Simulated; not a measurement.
**HgBr (I4/mmm), a sublattice moved along a line**

Method: DFT r2SCAN, scalar-relativistic, plane waves, PAW. Cutoff 500 eV, Γ-centred 8×8×8 k-points, Gaussian smearing of 0.05 eV. Spin–orbit coupling is left out, which matters for the heavy elements here. No spin polarisation. Energies are free energies at this smearing, counted from the undisturbed cell; pressure is positive in compression.

Reference structure (as given, not relaxed at this level; it stands at 1.5 GPa, and it needn't be the usual structure):

```
Hg Br
1.0
    -2.33000    2.33000    5.56000
     2.33000   -2.33000    5.56000
     2.33000    2.33000   -5.56000
Hg Br
2 2
Cartesian
  0.0000 0.0000 1.2010
  0.0000 0.0000 9.9190
  0.0000 0.0000 3.9810
  0.0000 0.0000 7.1390
```

Every Hg atom is moved by x along the Cartesian unit vector (0.707, -0.707, 0.000); the cell and all other atoms stay fixed.

Over the sampled range (-0.3000 to 0.2625), is the undisturbed cell the lowest point?

Yes, every other sampled point lies higher.

Does the gap on the k-mesh survive along the scan?

It is 1.83 eV in the undisturbed cell and stays between 1.81 and 1.83 eV.

The scan:

| x (Å) | ΔE (meV/cell) |
| --- | --- |
| -0.3000 | 68.1 |
| -0.1500 | 15.7 |
| 0.0000 | 0.0 |
| 0.0375 | 1.0 |
| 0.0750 | 3.8 |
| 0.1125 | 8.7 |
| 0.1875 | 24.9 |
| 0.2250 | 36.5 |
| 0.2625 | 50.8 |

Cost: 9 of the runs behind this (r2SCAN single point; inputs of 4 atoms) took 33 to 99 s of wall time each (median 72 s), on one thread of Arm Neoverse V1. Launch command: `dft run input.yaml --threads 1 --pin off --max-ram 2560MiB --backend cpu --events-out ev --progress --plain --runs-dir out`. The hosts were shared, so the times are rough. The program was a development build.
